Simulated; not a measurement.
Write the native input for the program that does the following.

- Task: single point
- Functional: PBE
- Potentials or basis: all-electron LAPW, scalar-relativistic
- Cutoff: 218 eV (chosen from the basis error)
- Basis error allowed: 0.001 eV/atom
- k mesh: 7 × 7 × 7
- Occupations: fermi-dirac, width 0.05 eV
- Spin: no spin polarisation

BiSb:

```
Bi Sb
1.0
     2.22630    1.28535    3.97515
    -2.22630    1.28535    3.97515
     0.00000   -2.57070    3.97515
Bi Sb
1 1
Cartesian
  0.0000 0.0000 2.7663
  0.0000 0.0000 9.1591
```

The cell comes from a database or a generator and needn't be the stable form of this composition.

These files were run (other wordings do the same):

input.yaml

```yaml
crystal:
  lattice:
    - [2.226295638, 1.2853523859, 3.97514957]
    - [-2.226295638, 1.2853523859, 3.97514957]
    - [0.0, -2.5707047718, 3.97514957]
  atoms:
    - { symbol: Bi, position: [0.23196749, 0.23196749, 0.23196749] }
    - { symbol: Sb, position: [0.76803116, 0.76803116, 0.76803116] }
kpoints:
  mp_grid: { grid: [7, 7, 7] }
scf:
  occupations: { method: fermi_dirac, width: 0.05 }
hamiltonian:
  xc: pbe
  pseudopotentials: { kind: all_electron, lapw: { basis_error: 0.001 } }
output:
  forces: true
  stress: true
  eigenvalues: true
  populations: true
```

Potentials or basis: all-electron LAPW, scalar-relativistic.

The run is started by

```sh
$ dft run input.yaml --threads 1 --pin off --max-ram 3072MiB --backend cpu --events-out ev --progress --plain --runs-dir out
```

It gave:

| Item | Value |
| --- | --- |
| Pressure | 0.8 GPa |
| Largest force | 0.130 eV/Å |
| Band gap on the k mesh | 0.29 eV, indirect (least direct gap 0.69 eV) |
| Loewdin charges | Bi +0.14; Sb -0.09 e |

Caveat: spin-orbit coupling is left out, which as a rule narrows the gap of such compounds by several tenths of an eV; an odd mesh through Γ misses points on the zone boundary, where band edges often lie.

Wall time 30 s on 1 thread of Arm Neoverse V2 (shared host), peak memory 0.34 GiB.
